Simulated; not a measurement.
The system is TiClO.

```
Ti Cl O
1.0
     3.38000    0.00000    0.00000
     0.00000    3.79000    0.00000
     0.00000    0.00000    8.03000
Ti Cl O
2 2 2
Direct
  0.50000 0.00000 0.87800
  0.00000 0.50000 0.12200
  0.00000 0.00000 0.68000
  0.50000 0.50000 0.32000
  0.00000 0.00000 0.06500
  0.50000 0.50000 0.93500
```

- Program: an electronic-structure code
- Task: relaxation of cell and atoms
- Functional: r2SCAN
- Potentials or basis: built-in PAW
- Cutoff: 500 eV (not typed: the program's choice for these potentials)
- k mesh: 8 × 7 × 4
- Occupations: fermi-dirac, width 0.05 eV
- Spin: no spin polarisation

At the start: volume 17.14 Å³/atom.

Q: Where does the relaxation end?

A: It ends after 13 steps and the volume is 16.86 Å³/atom (-1.7 %); space group Pmmn (No. 59, to 0.05 Å).

Step by step:
| step | energy change (eV) | largest force (eV/Å) | volume (Å³) |
| --- | --- | --- | --- |
| 1 | 0.0000 | 1.6952 | 102.87 |
| 2 | -0.2826 | 0.2198 | 99.01 |
| 3 | -0.3150 | 0.1717 | 100.44 |
| 4 | -0.3151 | 0.1544 | 101.41 |
| 5 | -0.3217 | 0.0796 | 101.70 |
| 6 | -0.3327 | 0.2086 | 101.73 |
| 7 | -0.3458 | 0.2792 | 102.76 |
| 8 | -0.3686 | 0.4102 | 103.79 |
| 9 | -0.4376 | 0.2565 | 103.90 |
| 10 | -0.4582 | 0.1073 | 101.40 |
| 11 | -0.4608 | 0.0444 | 100.94 |
| 12 | -0.4610 | 0.0023 | 101.16 |
| 13 | -0.4603 | 0.0024 | 101.16 |

Final structure:
```yaml
crystal:
  lattice:
    - [3.24595, 0.00000, 0.00000]
    - [0.00000, 3.96734, 0.00000]
    - [0.00000, 0.00000, 7.85541]
  atoms:
    - { symbol: Ti, position: [0.50000, 0.00000, 0.90840] }
    - { symbol: Ti, position: [0.00000, 0.50000, 0.09160] }
    - { symbol: Cl, position: [0.00000, 0.00000, 0.68226] }
    - { symbol: Cl, position: [0.50000, 0.50000, 0.31774] }
    - { symbol: O, position: [0.00000, 0.00000, 0.07566] }
    - { symbol: O, position: [0.50000, 0.50000, 0.92434] }
```

Caveat: the plane-wave basis is chosen anew once the cell has moved, so the energies of steps on either side of that aren't comparable; the PAW data sets come from PBE, with cores solved anew for the run's functional, which leaves a small shift of forces and pressure.

Time and hardware: the r2SCAN cell relaxation behind this (6 atoms in its input) took 3.1 min of wall time on 2 threads of Arm Neoverse V2, with a peak memory of 0.69 GiB. Command: `dft run input.yaml --threads 2 --pin off --max-ram 5632MiB --backend cpu --events-out ev --progress --plain --runs-dir out`. The host was shared with other jobs. The program was a development build.
